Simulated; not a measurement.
The calculation used DFT PBE, scalar-relativistic, plane waves, PAW, and for the lanthanide a 4f-in-core norm-conserving potential. All cells share a 660 eV cutoff and Γ-centred k meshes spaced at most about 0.3 Å⁻¹ (about 0.25 or finer for metals, 2π included). No spin polarisation.

These are static total energies at zero pressure.

Question: Order these relaxed structures of NdS2 by energy, lowest first, with the energy over the lowest of them.
A.

```
CELL_PARAMETERS angstrom
4.47819 0.00000 0.00000
0.00000 4.47819 0.00000
0.00000 0.00000 3.76185
ATOMIC_POSITIONS crystal
Nd 0.50000 0.50000 0.50000
S 0.50000 0.00000 0.00000
S 0.00000 0.50000 0.00000
```

B.

```
CELL_PARAMETERS angstrom
8.15322 0.00000 0.00000
0.00000 4.04513 0.00000
-0.02092 0.00000 8.07599
ATOMIC_POSITIONS crystal
Nd 0.27554 0.71028 0.62895
Nd 0.72445 0.21028 0.87105
Nd 0.72445 0.28972 0.37105
Nd 0.27554 0.78972 0.12895
S 0.00277 0.15609 0.60852
S 0.99723 0.65609 0.89148
S 0.99723 0.84391 0.39148
S 0.00277 0.34391 0.10852
S 0.63284 0.76122 0.12573
S 0.36716 0.26122 0.37427
S 0.36716 0.23878 0.87427
S 0.63284 0.73878 0.62573
```

C.

```
CELL_PARAMETERS angstrom
4.51720 0.00000 0.00000
-2.25860 3.91201 0.00000
0.00000 0.00000 3.58284
ATOMIC_POSITIONS crystal
Nd 0.00000 0.00000 0.00000
S 0.33333 0.66667 0.50000
S 0.66667 0.33333 0.50000
```

Answer: B (0 meV/atom), A (375 meV/atom), C (706 meV/atom). Forms: B P2_1/c; A P4/mmm; C P6/mmm. Counting S atoms around Nd (those within 1.25 times the shortest such distance or 1.15 times the sum of covalent radii, 1.27 where that leaves under three): B has Nd 9; A has Nd 8; C has Nd 12. B holds S–S pairs (shortest 2.16 Å) (bonds between like non-metal atoms; other contacts aren't counted). Origin: A and C, invented; B, reached from a Materials Project cell.

In P4/mmm, P6/mmm an odd number of valence electrons (the lanthanide is held trivalent, its 4f shell in the core) allows no gap without spin; another valence of the lanthanide, a larger cell or a magnetic state could open one. Cells relaxed within their symmetry can be saddle points. Some structure types and database cells were kept out of the candidates from the start, so a known form may be missing.

The lanthanide is trivalent by construction, without f bands, f moments or other valences.
